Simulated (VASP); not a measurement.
Set up this calculation in VASP 6.6.1, as the native input.

```
Task                   : band structure
Functional             : AM05
Potentials or basis    : VASP PAW PBE potentials, release 64 (Sr_sv, Fe, O)
Cutoff                 : 520 eV
k mesh                 : 5 × 5 × 5
Occupations            : fermi-dirac, width 0.05 eV
Spin                   : collinear spin, ferromagnetic start
Starting moments       : [0.0, 3.0, 0.0, 0.0, 0.0] μB
Further INCAR settings : ALGO = Fast; EDIFF = 1e-07
```

The structure of SrFeO3 lies in POSCAR:

```
SrFeO3
1.0
    3.8288137933      0.0000000000      0.0000000000
    0.0000000000      3.8288137933      0.0000000000
    0.0000000000      0.0000000000      3.8288137933
Sr Fe O
1 1 3
Direct
    0.0000000000      0.0000000000      0.0000000000
    0.5000000000      0.5000000000      0.5000000000
    0.5000000000      0.5000000000      0.0000000000
    0.5000000000      0.0000000000      0.5000000000
    0.0000000000      0.5000000000      0.5000000000
```

The cell is a database's computed one.

These files were run (other wordings do the same):

INCAR

```
SYSTEM = SrFeO3
  PREC = Accurate
  ENCUT = 520
  EDIFF = 1E-7
  ISMEAR = -1
  SIGMA = 0.05
  LREAL = .False.
  LASPH = .True.
  NELM = 120
  ALGO = Fast
  ISIF = 2
  LWAVE = .False.
  LCHARG = .False.
  ISPIN = 2
  MAGMOM = 0 3 0 0 0
  LORBIT = 11
  LMAXMIX = 4
  GGA = AM
```

KPOINTS

```
regular mesh
0
Gamma
  5 5 5
  0 0 0
```

KPOINTS_OPT

```
path GXMGRX,MR
15
line-mode
reciprocal
 0.0000000000  0.0000000000  0.0000000000  G
 0.0000000000  0.5000000000  0.0000000000  X

 0.0000000000  0.5000000000  0.0000000000  X
 0.5000000000  0.5000000000  0.0000000000  M

 0.5000000000  0.5000000000  0.0000000000  M
 0.0000000000  0.0000000000  0.0000000000  G

 0.0000000000  0.0000000000  0.0000000000  G
 0.5000000000  0.5000000000  0.5000000000  R

 0.5000000000  0.5000000000  0.5000000000  R
 0.0000000000  0.5000000000  0.0000000000  X

 0.5000000000  0.5000000000  0.0000000000  M
 0.5000000000  0.5000000000  0.5000000000  R
```

Potentials or basis: VASP PAW PBE potentials, release 64 (Sr_sv, Fe, O).

The run is started by

```sh
$ cat potpaw_PBE.64/Sr_sv/POTCAR potpaw_PBE.64/Fe/POTCAR potpaw_PBE.64/O/POTCAR > POTCAR
$ mpirun -np 1 vasp_std > vasp.out
```

Results of the run:

```yaml
Pressure: -5.1 GPa
Band_gap_along_the_path: none (metal or under the smearing width)
Net_moment: 3.10 μB per cell
Site_moments: Sr +0.01; Fe +2.57; O +0.12 μB
Valence_electrons_inside_the_program's_atomic_spheres: Sr 7.98; Fe 7.20; O 4.97
```

Caveat: the PAW data sets were made with another functional, which shifts forces and pressure a little; a cell with one magnetic atom can't hold antiferromagnetic order, which such compounds often take; semilocal functionals often make such compounds metallic where correlation or magnetic order opens a gap, which also shifts bond lengths.

It took 3.1 min on 1 thread of Intel(R) Xeon(R) Platinum 8559C (Emerald Rapids) (shared host), peak memory 0.19 GiB.
